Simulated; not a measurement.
Crystal: CaGe2Pd2.

```
Pd Ge Ca
1.0
    -2.15458    2.15458    5.05605
     2.15458   -2.15458    5.05605
     2.15458    2.15458   -5.05605
Pd Ge Ca
2 2 1
Direct
  0.25000 0.75000 0.50000
  0.75000 0.25000 0.50000
  0.62379 0.62379 0.00000
  0.37621 0.37621 0.00000
  0.00000 0.00000 0.00000
```

The cell is a database's computed one.

| Property | Result |
| --- | --- |
| Program | unnamed code |
| Task | relaxation of cell and atoms |
| Functional | PBEsol |
| Potentials or basis | built-in PAW |
| Cutoff | 420 eV (not typed: the program's choice for these potentials) |
| k mesh | 9 × 9 × 9 |
| Occupations | fermi-dirac, width 0.05 eV |
| Spin | no spin polarisation |

At the start: volume 18.78 Å³/atom.

Question: How do energy, volume and symmetry change on relaxing?

Answer: It ends after 5 steps and the volume is 18.38 Å³/atom (-2.1 %); space group I4/mmm (No. 139, to 0.05 Å).

The path:
```tsv
step	energy change (eV)	largest force (eV/Å)	volume (Å³)
1	0.0000	0.1425	93.89
2	-0.0142	0.0457	91.69
3	-0.0149	0.0151	91.90
4	-0.0151	0.0023	91.88
5	-0.0147	0.0022	91.88
```

Final structure:
```cif
data_structure
_symmetry_space_group_name_H-M 'P 1'
_symmetry_Int_Tables_number 1
_cell_length_a 5.8986
_cell_length_b 5.8986
_cell_length_c 5.8986
_cell_angle_alpha 137.710
_cell_angle_beta 137.710
_cell_angle_gamma 61.347
_cell_volume 91.88
loop_
_atom_site_label
_atom_site_type_symbol
_atom_site_fract_x
_atom_site_fract_y
_atom_site_fract_z
_atom_site_occupancy
Pd1 Pd 0.25000 0.75000 0.50000 1
Pd2 Pd 0.75000 0.25000 0.50000 1
Ge1 Ge 0.62295 0.62295 0.00000 1
Ge2 Ge 0.37705 0.37705 0.00000 1
Ca1 Ca 0.00000 0.00000 0.00000 1
```

Caveat: the plane-wave basis is chosen anew once the cell has moved, so the energies of steps on either side of that aren't comparable; the PAW data sets come from PBE, with cores solved anew for the run's functional, which leaves a small shift of forces and pressure.

Time and hardware: the PBEsol cell relaxation behind this (5 atoms in its input) took 53 s on 2 threads of Arm Neoverse V1, with a peak memory of 0.57 GiB. Command: `dft run input.yaml --threads 2 --pin off --max-ram 5632MiB --backend cpu --events-out ev --progress --plain --runs-dir out`. The host was shared with other jobs. The program was a development build.
